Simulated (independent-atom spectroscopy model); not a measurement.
Calculated for a thin film: kinematic factor at the mean atomic weight, Rutherford cross section in the laboratory frame with L'Ecuyer screening, area = atoms × cross section. Energy loss, isotope splitting and nuclear resonances are left out, resolution is ideal, and atoms about as light as the ion give no peak. Conditions: 1 MeV ⁴He ions, scattering angle 170°.

Q: Every element of the compound shows at least one peak. Which elements are present, and in what ratio?

| energy (keV) | relative intensity |
| --- | --- |
| 253 | 4.0 |
| 311 | 11.5 |
| 763 | 100.0 |

In this model the signal per atom, relative to the largest, is 0.0398 for the peak at 253, 0.0577 for the peak at 311, 1.00 for the peak at 763.

A: CoCN₂. Assignments: 253 C, 311 N, 763 Co. Intensity over signal per atom gives C 4.0/0.0398 ≈ 100, N 11.5/0.0577 ≈ 200, Co 100.0/1.00 ≈ 100, in the ratio 1 : 2 : 1.
